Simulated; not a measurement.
Set up this calculation, as the native input.

| Quantity | Value |
| --- | --- |
| Task | band structure |
| Functional | PBEsol |
| Potentials or basis | built-in PAW |
| Cutoff | 420 eV (not typed: the program's choice for these potentials) |
| k mesh | 7 × 7 × 7 |
| Occupations | fermi-dirac, width 0.05 eV |
| Spin | no spin polarisation |
| Path | [["G", "X", "W", "K", "G", "L", "U", "W", "L", "K"], ["U", "X"]] |
| Points for each segment of the path | 14 |

Crystal: Mg2Ge.

```
CELL_PARAMETERS angstrom
0.00000 3.18900 3.18900
3.18900 0.00000 3.18900
3.18900 3.18900 0.00000
ATOMIC_POSITIONS crystal
Ge 0.00000 0.00000 0.00000
Mg 0.75000 0.75000 0.75000
Mg 0.25000 0.25000 0.25000
```

The input as run:

input.yaml

```yaml
crystal:
  lattice:
    - [0.0, 3.189, 3.189]
    - [3.189, 0.0, 3.189]
    - [3.189, 3.189, 0.0]
  atoms:
    - { symbol: Ge, position: [0.0, 0.0, 0.0] }
    - { symbol: Mg, position: [0.75, 0.75, 0.75] }
    - { symbol: Mg, position: [0.25, 0.25, 0.25] }
hamiltonian:
  xc: pbesol
  pseudopotentials: { kind: paw }
kpoints:
  mp_grid: { grid: [7, 7, 7] }
  band_path:
    path:
      - [[0.0, 0.0, 0.0], [0.5, 0.0, 0.5], [0.5, 0.25, 0.75], [0.375, 0.375, 0.75], [0.0, 0.0, 0.0], [0.5, 0.5, 0.5], [0.625, 0.25, 0.625], [0.5, 0.25, 0.75], [0.5, 0.5, 0.5], [0.375, 0.375, 0.75]]
      - [[0.625, 0.25, 0.625], [0.5, 0.0, 0.5]]
    npoints: 14
scf:
  occupations: { method: fermi_dirac, width: 0.05 }
  n_extra_bands: 7
output:
  forces: true
  stress: true
  eigenvalues: true
  fatbands: false
```

Potentials or basis: built-in PAW.

Command:

```console
$ dft run input.yaml --threads 2 --pin off --max-ram 5632MiB --backend cpu --events-out ev --progress --plain --runs-dir out
```

Results of the run:

```yaml
Pressure: -0.4 GPa
Band_gap_on_the_k_mesh: 0.22 eV, indirect (least direct gap 1.00 eV)
Band_gap_along_the_path: 0.08 eV, indirect (least direct gap 1.00 eV)
```

Caveat: the k mesh misses the band edges, so the gap on the mesh is wider than the one along the path; the PAW data sets come from PBE, with cores solved anew for the run's functional, which leaves a small shift of forces and pressure.

Run time: 3.4 s on 2 threads of Arm Neoverse V2 (shared host), peak memory 0.36 GiB.
